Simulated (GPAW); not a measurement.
# Fe3Ge (Fm-3m) in GPAW: notebook

The runs below take Fe3Ge through band structure, equation of state, with PBEsol, LDA.

Program: GPAW 26.7.0. These are calculated values, not measurements. Logs are shortened: lines on timing, memory, paths and dates and some standing lists are left out, and cuts for length are marked. The log counts tension as positive stress, the text compression.

### 1 The structure

It takes space group Fm-3m (No. 225, cubic). The conventional cell has a = 5.751 Å, b = 5.751 Å, c = 5.751 Å, α = 90.00°, β = 90.00°, γ = 90.00°. Ge (site symmetry m-3m) is surrounded by 8 Fe at 2.49 Å. Fe (site symmetry -43m) has 4 Ge at 2.49 Å and 4 Fe at 2.49 Å as nearest neighbours. Around Fe (site symmetry m-3m) lie 8 Fe at 2.49 Å.

The cell comes from a database or a generator and needn't be the stable form of this composition.

### 2 Band structure, PBEsol, collinear spin, ferromagnetic start

run.py reads:

```python
from ase import Atoms
from ase.dft.bandgap import bandgap
from ase.io import write
from ase.units import GPa
from gpaw import GPAW, PW, setup_paths

setup_paths.insert(0, '.')

atoms = Atoms(['Ge', 'Fe', 'Fe', 'Fe'],
              cell=[[0.0, 2.8755854299, 2.8755854299],
                    [2.8755854299, 0.0, 2.8755854299],
                    [2.8755854299, 2.8755854299, 0.0]],
              scaled_positions=[[0.0, 0.0, 0.0],
                                [0.75, 0.75, 0.75],
                                [0.25, 0.25, 0.25],
                                [0.5, 0.5, 0.5]],
              pbc=True)
atoms.set_initial_magnetic_moments([0.0, 3.0, 3.0, 3.0])

calc = GPAW(mode=PW(600),
            xc='PBEsol',
            kpts={'size': (7, 7, 7), 'gamma': True},
            occupations={'name': 'fermi-dirac', 'width': 0.05},
            nbands=30,
            convergence={'density': 1e-05, 'energy': 1e-05},
            maxiter=150,
            txt='gpaw.txt')
atoms.calc = calc
energy = atoms.get_potential_energy()
forces = atoms.get_forces()
stress = atoms.get_stress()
calc.write('gs.gpw')
write('result.traj', atoms)
print(f'Energy: {energy:.6f} eV')
print('Forces (eV/A):')
print(forces.round(4))
print('Stress (GPa):', (stress / GPa).round(3))
print('Moments:', calc.get_magnetic_moments().round(3))
print('Fermi level:', round(calc.get_fermi_level(), 4), 'eV')
print(f'Gap: {bandgap(calc)[0]:.4f} eV, direct: {bandgap(calc, direct=True)[0]:.4f} eV')

path = atoms.cell.bandpath('GXWKGLUWLK,UX', npoints=100, eps=1e-4)
bs_calc = calc.fixed_density(kpts=path, symmetry='off', nbands=44,
                             convergence={'bands': 'CBM+6.0', 'eigenstates': 1e-6}, txt='bands.txt')
bs = bs_calc.band_structure()
bs.write('bs.json')
print(f'Gap on the path: {bandgap(bs_calc)[0]:.4f} eV')
```

Potentials or basis: PAW data sets generated in the run's folder for this functional, pw.

Launch:

```sh
$ gpaw-setup -f PBEsol Fe Ge
$ OMP_NUM_THREADS=1 python run.py
```

gpaw.txt:

```text
__  _  _
 | _ |_)|_||  |
 |__||  | ||/\| - 26.7.0

Input parameters:
  mode=PW(ecut=600.0),
  convergence={'density': 1e-05, 'energy': 1e-05},
  kpts=MonkhorstPack(size=(7, 7, 7), gamma=True),
  maxiter=150,
  nbands=30,
  occupations=Occupations(name='fermi-dirac', width=0.05),
  xc=XC(name='PBEsol')

Diagonalizing LCAO Hamiltonian
Converting LCAO to pw mode

                    Fe

                Fe

           Fe

       Ge

Atoms  # Å, Bohr magnetons
|   | symbol |        x |        y |        z |    initial magnetic moments |
|---|--------|----------|----------|----------|-----------------------------|
| 0 |     Ge | 0.000000 | 0.000000 | 0.000000 | ( 0.0000,  0.0000,  0.0000) |
| 1 |     Fe | 4.313378 | 4.313378 | 4.313378 | ( 0.0000,  0.0000,  3.0000) |
| 2 |     Fe | 1.437793 | 1.437793 | 1.437793 | ( 0.0000,  0.0000,  3.0000) |
| 3 |     Fe | 2.875585 | 2.875585 | 2.875585 | ( 0.0000,  0.0000,  3.0000) |

Unit cell  # Å
| periodic |        x |        y |        z |  lengths |    angles |
|----------|----------|----------|----------|----------|-----------|
|      yes | 0.000000 | 2.875585 | 2.875585 | 4.066692 | 60.000000 |
|      yes | 2.875585 | 0.000000 | 2.875585 | 4.066692 | 60.000000 |
|      yes | 2.875585 | 2.875585 | 0.000000 | 4.066692 | 60.000000 |

Number of symmetries: 48
Symmetry operations  # r_c * U_cc + t_c -> r_c
|    | kind |            matrix            |
|----|------|------------------------------|
|  0 |  σ   |  1, 0, 0,  1, 0,-1,  1,-1, 0 |
|  1 |  C2  |  1, 0, 0,  1,-1, 0,  1, 0,-1 |
|  2 |  E   |  1, 0, 0,  0, 1, 0,  0, 0, 1 |
|  3 |  σ   |  1, 0, 0,  0, 0, 1,  0, 1, 0 |
|  4 |  C4  |  1, 0,-1,  1, 0, 0,  1,-1, 0 |
|  5 |  S6  |  1, 0,-1,  1,-1, 0,  1, 0, 0 |
|  6 |  σ   |  1, 0,-1,  0, 1,-1,  0, 0,-1 |
|  7 |  C3  |  1, 0,-1,  0, 0,-1,  0, 1,-1 |
|  8 |  S6  |  1,-1, 0,  1, 0, 0,  1, 0,-1 |
|  9 |  C4  |  1,-1, 0,  1, 0,-1,  1, 0, 0 |
| 10 |  C3  |  1,-1, 0,  0,-1, 1,  0,-1, 0 |
| 11 |  σ   |  1,-1, 0,  0,-1, 0,  0,-1, 1 |
| 12 |  σ   |  0, 1, 0,  1, 0, 0,  0, 0, 1 |
| 13 |  C4  |  0, 1, 0,  0, 1,-1, -1, 1, 0 |
| 14 |  C3  |  0, 1, 0,  0, 0, 1,  1, 0, 0 |
| 15 |  S6  |  0, 1, 0, -1, 1, 0,  0, 1,-1 |
| 16 |  C2  |  0, 1,-1,  1, 0,-1,  0, 0,-1 |
| 17 |  σ   |  0, 1,-1,  0, 1, 0, -1, 1, 0 |
| 18 |  S4  |  0, 1,-1,  0, 0,-1,  1, 0,-1 |
| 19 |  C4  |  0, 1,-1, -1, 1, 0,  0, 1, 0 |
| 20 |  C3  |  0, 0, 1,  1, 0, 0,  0, 1, 0 |
| 21 |  σ   |  0, 0, 1,  0, 1, 0,  1, 0, 0 |
| 22 |  S6  |  0, 0, 1,  0,-1, 1, -1, 0, 1 |
| 23 |  C4  |  0, 0, 1, -1, 0, 1,  0,-1, 1 |
| 24 |  S4  |  0, 0,-1,  1, 0,-1,  0, 1,-1 |
| 25 |  C3  |  0, 0,-1,  0, 1,-1,  1, 0,-1 |
| 26 |  C2  |  0, 0,-1,  0,-1, 0, -1, 0, 0 |
| 27 |  S6  |  0, 0,-1, -1, 0, 0,  0,-1, 0 |
| 28 |  S4  |  0,-1, 1,  1,-1, 0,  0,-1, 0 |
| 29 |  C4  |  0,-1, 1,  0, 0, 1, -1, 0, 1 |
| 30 |  C2  |  0,-1, 1,  0,-1, 0,  1,-1, 0 |
| 31 |  σ   |  0,-1, 1, -1, 0, 1,  0, 0, 1 |
| 32 |  C3  |  0,-1, 0,  1,-1, 0,  0,-1, 1 |
| 33 |  S6  |  0,-1, 0,  0, 0,-1, -1, 0, 0 |
| 34 |  S4  |  0,-1, 0,  0,-1, 1,  1,-1, 0 |
| 35 |  C2  |  0,-1, 0, -1, 0, 0,  0, 0,-1 |
| 36 |  C2  | -1, 1, 0,  0, 1, 0,  0, 1,-1 |
| 37 |  S6  | -1, 1, 0,  0, 1,-1,  0, 1, 0 |
| 38 |  S4  | -1, 1, 0, -1, 0, 1, -1, 0, 0 |
| 39 |  C3  | -1, 1, 0, -1, 0, 0, -1, 0, 1 |
| 40 |  S6  | -1, 0, 1,  0, 0, 1,  0,-1, 1 |
| 41 |  C2  | -1, 0, 1,  0,-1, 1,  0, 0, 1 |
| 42 |  C3  | -1, 0, 1, -1, 1, 0, -1, 0, 0 |
| 43 |  S4  | -1, 0, 1, -1, 0, 0, -1, 1, 0 |
| 44 |  C2  | -1, 0, 0,  0, 0,-1,  0,-1, 0 |
| 45 |  i   | -1, 0, 0,  0,-1, 0,  0, 0,-1 |
| 46 |  σ   | -1, 0, 0, -1, 1, 0, -1, 0, 1 |
| 47 |  C2  | -1, 0, 0, -1, 0, 1, -1, 1, 0 |

BZ-sampling:
  Number of BZ points: 343
  Number of IBZ points: 20

  Monkhorst-Pack size: [7, 7, 7]
  Monkhorst-Pack shift: [0, 0, 0]

K-points  # in reciprocal-cell coordinates
|     |                                coordinates |     weight |
|-----|--------------------------------------------|------------|
|   0 | (  0.00000000,   0.00000000,   0.00000000) | 0.00291545 |
|   1 | (  0.14285714,   0.14285714,   0.00000000) | 0.01749271 |
|   2 | (  0.14285714,   0.14285714,   0.14285714) | 0.02332362 |
|   3 | (  0.28571429,   0.14285714,   0.14285714) | 0.03498542 |
|   4 | (  0.28571429,   0.28571429,   0.00000000) | 0.01749271 |
|   5 | (  0.28571429,   0.28571429,   0.14285714) | 0.06997085 |
|   6 | (  0.28571429,   0.28571429,   0.28571429) | 0.02332362 |
|   7 | (  0.42857143,  -0.28571429,  -0.28571429) | 0.03498542 |
|   8 | (  0.42857143,   0.28571429,  -0.42857143) | 0.13994169 |
|   9 | (  0.42857143,   0.28571429,  -0.28571429) | 0.06997085 |
| ... |                                            |            |
|  19 | (  0.42857143,   0.42857143,   0.42857143) | 0.02332362 |

Plane wave coefficients: 1600
Cutoff: 600.0 eV

Spin-components: 2 (collinear spins)
Bands:           30
Projectors:      23
Spin-degeneracy: 1
Datatype:        complex128

Parallelization:
  kpt:    1
  domain: 1
  band:   1

Density:
  Valence electrons: 28.0
  Components: 2
  Grid points: [24 24 24]
  Charge: 0.0  # |e|

Potential:
  Grid points: [24 24 24]

species:
  Ge:
    name:    Germanium
    Z:       32.0
    valence: 4
    core:    28
    charge:  0.0  # [|e|]
    compensation charges:
      type: gauss
      rc: 0.32  # [Å]
      lmax: 2
    cutoffs:
      filter: 1.77  # [Å]
      core: 3.42  # [Å]
    projectors
    | kind |    occ | energy [eV] | rcut [Å] |
    |------|--------|-------------|----------|
    |   4s |  2.000 |     -11.738 |    1.005 |
    |   4p |  2.000 |      -3.898 |    1.005 |
    |    s |        |      15.473 |    1.005 |
    |    p |        |      23.314 |    1.005 |
    |    d |        |       0.000 |    1.005 |

    Using partial waves for Ge as LCAO basis

  Fe:
    name:    Iron
    Z:       26.0
    valence: 8
    core:    18
    charge:  0.0  # [|e|]
    compensation charges:
      type: gauss
      rc: 0.33  # [Å]
      lmax: 2
    cutoffs:
      filter: 2.06  # [Å]
      core: 2.67  # [Å]
    projectors
    | kind |    occ | energy [eV] | rcut [Å] |
    |------|--------|-------------|----------|
    |   4s |  2.000 |      -5.310 |    1.164 |
    |   4p |  0.000 |      -1.300 |    1.058 |
    |   3d |  6.000 |      -7.529 |    1.058 |
    |    s |        |      21.902 |    1.164 |
    |    p |        |      25.911 |    1.058 |
    |    d |        |      19.682 |    1.058 |

    Using partial waves for Fe as LCAO basis

Reference energy: -160817.208739  # eV

eigensolver:
  PPCG
  Converge bands: occupied
  niter=2

density mixing:
  MSR1-Mixer
  Pratt-step length: 0.05
  Maximum mixing coefficient: 0.75
  Old densities: 10
  SVD Regularization: 0.005
  Good broyden scale: 1.0
  Trust region scale: 1.0
  Backstep threshold: 4.0
  History deletion threshold: 6.0
  Fourier metric: weight=20.0, sigma=0.015

occupation numbers:
  Fermi-Dirac:
    width: 0.0500  # eV

poisson solver:
  ecut: 4800.0  # eV

xc functional:
  name: PBEsol with 2 nearest neighbor stencil

convergence criteria:
- Maximum integral of absolute [dens]ity change: 1e-05 electrons / valence electron
- Maximum [total energy] change in last 3 cyles: 1e-05 eV / valence electron
- Maximum integral of absolute [eigenst]ate change: 4e-08 eV^2 / valence electron
maximum number of iterations: 150

SCF iterations
|iter     | |      energy | eigst |  dens |  magmom |
|---------|-|-------------|-------|-------|---------|
|iter:   1| |  -34.091825 | +0.44 |       |  +9.0160|
|iter:   2| |  -34.114179 | -1.49 | -0.90 |  +8.9011|
|iter:   3| |  -35.505715 | -1.71 | -0.93 |  +7.6417|
|iter:   4| |  -36.317303 | -1.08 | -0.73 |  +7.5546|
|iter:   5| |  -34.504382 | -1.62 | -0.68 |  +6.3093|
|iter:   6| |  -34.484586 | -3.11 | -1.40 |  +6.4042|
|iter:   7| |  -34.519309 | -3.27 | -1.60 |  +6.0848|
|iter:   8| |  -34.521476 | -3.22 | -1.74 |  +5.8879|
|iter:   9| |  -34.523032 | -4.09 | -2.11 |  +5.8028|
|iter:  10| |  -34.524864 | -3.95 | -2.21 |  +5.7622|
|iter:  11| |  -34.525024 | -5.46 | -2.72 |  +5.7471|
|iter:  12| |  -34.525137c| -5.37 | -2.91 |  +5.7128|
|iter:  13| |  -34.525182c| -6.06 | -3.28 |  +5.6898|
|iter:  14| |  -34.525256c| -5.78 | -3.44 |  +5.6575|
|iter:  15| |  -34.525279c| -6.88 | -3.74 |  +5.6474|
|iter:  16| |  -34.525280c| -7.46c| -4.60 |  +5.6470|
|iter:  17| |  -34.525279c| -8.01c| -5.12c|  +5.6473|

Converged in 17 steps
Energy contributions relative to reference atoms: (reference = -160817.208739)

Energy contributions:
  Kinetic:          36.377785
  Coulomb:         -29.069774
  Zero:              0.167198
  External:          0.000000
  Xc:              -41.982382
  Entropy:          -0.036213
  Spinorbit:         0.000000
  ----------------------------
  Free energy:     -34.543385
  Extrapolated:    -34.525279

dipole moment: (-18.684217, -18.684217, -18.684217)  # |e|*Ang

Total magnetic moment: (0.000000, 0.000000, 5.647314)

Local magnetic moments
|        x |        y |         z |
|----------|----------|-----------|
| 0.000000 | 0.000000 | -0.035532 |  # Ge   0
| 0.000000 | 0.000000 |  1.593208 |  # Fe   1
| 0.000000 | 0.000000 |  1.593208 |  # Fe   2
| 0.000000 | 0.000000 |  2.541930 |  # Fe   3

Fermi level: 10.775
Eigenvalues  # (at kpt = [0.000, 0.000, 0.000])
| band index |      eig [eV] | occ [0-1] |      eig [eV] | occ [0-1] |
|------------|---------------|-----------|---------------|-----------|
|          0 |        -1.188 |     1.000 |        -1.136 |     1.000 |
|        ... |               |           |               |           |
|          5 |         6.513 |     1.000 |         8.134 |     1.000 |
|          6 |         7.658 |     1.000 |         9.306 |     1.000 |
|          7 |         7.658 |     1.000 |         9.306 |     1.000 |
|          8 |         7.658 |     1.000 |         9.306 |     1.000 |
|          9 |         9.449 |     1.000 |        11.480 |     0.000 |
|         10 |         9.449 |     1.000 |        11.480 |     0.000 |
|         11 |        10.005 |     1.000 |        11.480 |     0.000 |
|         12 |        10.005 |     1.000 |        12.154 |     0.000 |
|         13 |        10.005 |     1.000 |        12.154 |     0.000 |
|         14 |        10.262 |     1.000 |        12.182 |     0.000 |
|         15 |        10.262 |     1.000 |        12.182 |     0.000 |
|         16 |        12.830 |     0.000 |        13.069 |     0.000 |
|         17 |        14.624 |     0.000 |        15.198 |     0.000 |
|         18 |        14.624 |     0.000 |        15.198 |     0.000 |
|         19 |        14.624 |     0.000 |        15.198 |     0.000 |
|        ... |               |           |               |           |
|         29 |        27.251 |     0.000 |        28.189 |     0.000 |

No gap
No difference between direct/indirect transitions

Forces  # eV/Ang
|       x |       y |        z |
|---------|---------|----------|
| 0.00000 | 0.00000 | -0.00000 |  # Ge   0
| 0.00000 | 0.00000 |  0.00000 |  # Fe   1
| 0.00000 | 0.00000 |  0.00000 |  # Fe   2
| 0.00000 | 0.00000 |  0.00000 |  # Fe   3

Stress tensor  # eV/Ang^3
|        x |         y |         z |
|----------|-----------|-----------|
| 0.056395 |  0.000000 |  0.000000 |
| 0.000000 |  0.056395 | -0.000000 |
| 0.000000 | -0.000000 |  0.056395 |

# Writing to gs.gpw (mode='')
```

Run time: 4.7 min. Hardware: 1 thread of Arm Neoverse V1, shared host; peak memory 0.5 GiB.

Results:

- Free energy: -34.5434 eV
- Pressure: -9.0 GPa
- Band gap along the path: none (metal or under the smearing width)
- Net moment: 5.65 μB per cell
- Site moments: Ge -0.04; Fe +1.59, +2.54 μB

Levels at the corners of the path, in eV from the Fermi level:
Spin up:
| point | band 15 | band 16 | band 17 | band 18 | band 19 | band 20 |
| --- | --- | --- | --- | --- | --- | --- |
| Γ | -0.51 | -0.51 | 2.05 | 3.85 | 3.85 | 3.85 |
| X | -0.92 | -0.55 | -0.52 | -0.52 | -0.08 | 3.23 |
| W | -0.95 | -0.95 | -0.23 | -0.13 | -0.13 | 5.64 |
| K | -0.87 | -0.50 | -0.43 | -0.02 | 0.18 | 3.68 |
| Γ | -0.51 | -0.51 | 2.05 | 3.85 | 3.85 | 3.85 |
| L | -0.88 | -0.88 | -0.55 | 3.13 | 3.26 | 3.26 |
| U | -0.87 | -0.50 | -0.43 | -0.02 | 0.18 | 3.68 |
| W | -0.95 | -0.95 | -0.23 | -0.13 | -0.13 | 5.64 |
| L | -0.88 | -0.88 | -0.55 | 3.13 | 3.26 | 3.26 |
| K | -0.87 | -0.50 | -0.43 | -0.02 | 0.18 | 3.68 |
| U | -0.87 | -0.50 | -0.43 | -0.02 | 0.18 | 3.68 |
| X | -0.92 | -0.55 | -0.52 | -0.52 | -0.08 | 3.23 |
Spin down:
```csv
point,band 8,band 9,band 10,band 11,band 12,band 13,band 14,band 15
Γ,-1.47,-1.47,0.71,0.71,0.71,1.38,1.38,1.41
X,-1.51,-1.30,-0.36,-0.36,0.09,0.56,0.91,1.06
W,-1.39,-0.75,-0.75,-0.59,0.13,0.87,0.89,0.89
K,-1.31,-0.86,-0.75,-0.53,0.03,0.74,0.78,1.19
Γ,-1.47,-1.47,0.71,0.71,0.71,1.38,1.38,1.41
L,-1.33,-1.33,-0.57,-0.33,-0.33,1.02,1.02,1.26
U,-1.31,-0.86,-0.75,-0.53,0.03,0.74,0.78,1.19
W,-1.39,-0.75,-0.75,-0.59,0.13,0.87,0.89,0.89
L,-1.33,-1.33,-0.57,-0.33,-0.33,1.02,1.02,1.26
K,-1.31,-0.86,-0.75,-0.53,0.03,0.74,0.78,1.19
U,-1.31,-0.86,-0.75,-0.53,0.03,0.74,0.78,1.19
X,-1.51,-1.30,-0.36,-0.36,0.09,0.56,0.91,1.06
```

(Continued in part 2 of 2.)
